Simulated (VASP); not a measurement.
# TiO₂, relaxation with set parts of the cell free: which settings are enough?

TiO₂, sheet, 3 atoms in the cell. PBE, constrained relaxation; PAW potentials O, Ti_sv (PBE set). VASP 6.6.1.

Wanted: in-plane lengths a, b within 0.2 %.

The series start from Vacuum (Å): 12; Cutoff ENCUT (eV): 550; k mesh: 7 × 7 × 1; EDIFFG: -0.01. Each series keeps the choices made before it, and each single choice may use up half of a tolerance. Times cover all steps of a run.

## Vacuum (Å)

| Vacuum (Å) | In-plane lengths a, b, largest deviation against the largest value | Time (s) |
|---|---|---|
| 8 | 0.0093 % | 55 |
| 12 | 0.01 % | 99 |
| 16 | 0.0093 % | 117 |
| 20 (reference) | 0 % | 150 |

Chosen: 8, the loosest value from which every tighter one stays within half of the tolerance.

## Cutoff ENCUT (eV)

| Cutoff ENCUT (eV) | In-plane lengths a, b, largest deviation against the largest value |
|---|---|
| 350 | 3.2 % |
| 400 | 1.2 % |
| 450 | 0.29 % |
| 500 | 0.031 % |
| 550 | 0.064 % |
| 600 | 0.03 % |
| 700 (reference) | 0 % |

Chosen: 500.

## k mesh

| k mesh | In-plane lengths a, b, largest deviation against the largest value | Time (s) |
|---|---|---|
| 4 × 4 × 1 | 0.084 % | 36 |
| 5 × 5 × 1 | 0.034 % | 37 |
| 7 × 7 × 1 | 0.002 % | 54 |
| 9 × 9 × 1 | 0.00067 % | 72 |
| 12 × 12 × 1 (reference) | 0 % | 115 |

Chosen: 4 × 4 × 1.

## EDIFFG

| EDIFFG | In-plane lengths a, b, largest deviation against the largest value | Time (s) |
|---|---|---|
| -0.05 | 0.081 % | 25 |
| -0.02 | 0.081 % | 24 |
| -0.01 | 0.016 % | 36 |
| -0.005 (reference) | 0 % | 29 |

Chosen: -0.05.

The chosen run and the next tighter one took the same steps, so the threshold itself isn't tested here.

## All choices together

| Input | In-plane lengths a, b, largest deviation against the largest value | Time (s) |
|---|---|---|
| cell relaxed without constraints, so the vacuum is free to shrink (naive) | no result | 617 |
| chosen settings | 0.2 % | 25 |
| reference settings throughout | 0 % | 836 |

The tolerance is met.

Values of the reference run: In-plane lengths a, b: 2.991, 2.991 Å.

## The input

INCAR.step1:
```
  PREC = Accurate
  ENCUT = 500
  EDIFF = 1E-7
  ISMEAR = 0
  SIGMA = 0.05
  LREAL = F
  LASPH = T
  NELM = 100
  ALGO = Normal
  LWAVE = F
  LCHARG = F
  IBRION = 2
  NSW = 50
  ISIF = 3
  EDIFFG = -0.05
  POTIM = 0.5
  LATTICE_CONSTRAINTS = .TRUE. .TRUE. .FALSE.
  ISYM = 0
  KPAR = 2
```

INCAR.step3:
```
  PREC = Accurate
  ENCUT = 500
  EDIFF = 1E-7
  ISMEAR = 0
  SIGMA = 0.05
  LREAL = F
  LASPH = T
  NELM = 100
  ALGO = Normal
  LWAVE = F
  LCHARG = F
  NSW = 0
  ISIF = 2
  ISYM = 0
  KPAR = 2
```

KPOINTS:
```
Automatic mesh
0
Gamma
  4 4 1
  0 0 0
```

POSCAR.step1:
```
TiO2
1.0
    3.0545550000      0.0000000000      0.0000000000
    1.5272780000      2.6453230000      0.0000000000
    0.0000000000      0.0000000000      9.9325970000
O Ti
2 1
Direct
    0.0062740000      0.0004650000      0.5973036400
    0.6598530000      0.6678780000      0.4027324700
    0.3338720000      0.3316570000      0.4999638900
```

POSCAR.step3:
```
TiO2
1.0
    2.9950017922      0.0024996418      0.0000000000
    1.4996660709      2.5951433511      0.0000000000
    0.0000000000      0.0000000000      9.9325970000
O Ti
2 1
Direct
    0.9997363860      0.0008626987      0.5970496947
    0.6662690945      0.6675903137      0.4029358007
    0.3339935196      0.3315469876      0.5000145046
```

Commands (each step's output is kept before the next begins):
```
cat potpaw_PBE.64/O/POTCAR potpaw_PBE.64/Ti_sv/POTCAR > POTCAR
cp INCAR.step1 INCAR
cp POSCAR.step1 POSCAR
mpirun -np 4 vasp_std > vasp.out
cp CONTCAR POSCAR
mpirun -np 4 vasp_std > vasp.out
cp CONTCAR POSCAR
cp INCAR.step3 INCAR
cp POSCAR.step3 POSCAR
mpirun -np 4 vasp_std > vasp.out
```

The chosen input took VASP 6.6.1 25 s on 4 cores (Intel Xeon 6975P-C (Granite Rapids)), a shared host.
